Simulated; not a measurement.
# AlH12N3O15: field gradients at two levels of theory

Cell: an entry of the Crystallography Open Database (COD), ions relaxed with PBE at fixed cell.

Space group C2/c (No. 15); a = 11.6190, b = 12.1130, c = 8.5230 Å, β = 95.50°.

```csv
site,Wyckoff,site symmetry,x,y,z
Al,4c,-1,0.2500,0.2500,0.0000
H3,8f,1,0.3804,0.1324,0.2028
H7,8f,1,0.6351,0.7094,0.2422
H11,8f,1,0.8892,0.9027,0.1136
H15,8f,1,0.7863,0.9594,0.9988
H19,8f,1,0.6944,0.8296,0.2686
H23,8f,1,0.4585,0.1813,0.0666
N27,4e,2,0.5000,0.5439,0.2500
N29,8f,1,0.6402,0.8967,0.5190
O33,8f,1,0.8264,0.8881,0.0271
O37,8f,1,0.5793,0.8122,0.4877
O41,8f,1,0.3809,0.1822,0.1096
O45,8f,1,0.6315,0.0483,0.1426
O49,8f,1,0.5822,0.5937,0.3248
O53,8f,1,0.6825,0.7666,0.1941
O57,8f,1,0.7117,0.9265,0.4235
O61,4e,2,0.5000,0.4379,0.2500
```

One atom of each set is listed; the run and its k-mesh use a cell of 62 atoms with edges of 8.39, 8.39, 8.52 Å.

First run. All values are calculated (DFT, PBE, plane waves and PAW, scalar-relativistic, 420 eV cutoff, Γ-centred 3×3×3 k-points, Fermi–Dirac smearing 0.02 eV), not measured.

```
site  V_zz (10²¹ V/m²)     η
  H7              2.99  0.15
 H11              2.79  0.16
 H19              3.05  0.17
 H23              2.63  0.19
 N27             -1.16  0.30
 N29             -1.13  0.13
 O33            -13.75  0.51
 O37              20.8  0.77
 O41            -14.35  0.50
 O45              20.9  0.82
 O49              20.7  0.86
 O53            -14.74  0.49
 O57              20.8  0.58
 O61              21.2  0.50
```

Second run. The same atoms and settings, except that the functional is r2SCAN and the cutoff is 500 eV.

Question: Given the first result, estimate the second.

Answer: 

```
site    V_zz     η  change of V_zz
  H7    2.89  0.15           -0.10
 H11    2.69  0.17           -0.10
 H19    2.95  0.17           -0.10
 H23    2.53  0.21           -0.10
 N27   -0.49  0.65           +0.67
 N29   -0.39  0.34           +0.74
 O33  -13.97  0.53           -0.22
 O37    21.6  0.78           +0.84
 O41  -14.57  0.51           -0.22
 O45    21.7  0.82           +0.81
 O49    21.5  0.86           +0.81
 O53  -14.96  0.51           -0.22
 O57    21.7  0.60           +0.90
 O61    22.1  0.52           +0.93
```

The largest change of V_zz is on O61, from 21.2 to 22.1. In per cent, |V_zz| changes by -4 to -3 on H, -65 to -58 on N, +2 to +4 on O (all sites that start above 0.5). Where |V_zz| stays above 0.1, η moves most on N27, from 0.30 to 0.65. The table leaves out 3 of the 17 sites, with |V_zz| up to 2.94; their tensors move by 0.10 at most along any direction. The statements above cover all sites.

The lattice is static: at room temperature water may turn and average the couplings of its hydrogen. The entry's hydrogen positions were far off; the other atoms hardly move on relaxation.
For the second run: The largest force is 0.7 eV/Å, so the atoms aren't at the calculated equilibrium and relaxing them would move these values. With these PAW files V_zz is typically within 2 to 3 % of all-electron values, but misses above 10 % occur on Al.

Run times: of two timed runs behind this (inputs of 62 atoms), the shorter took 4.6 min of wall time and the longer 9.2 min, on one thread of Arm Neoverse V2. Launch command: `dft run input.yaml --threads 1 --pin off --max-ram 3072MiB --backend cpu --events-out ev --progress --plain --runs-dir out`. The hosts were shared with other jobs. The program was a development build.
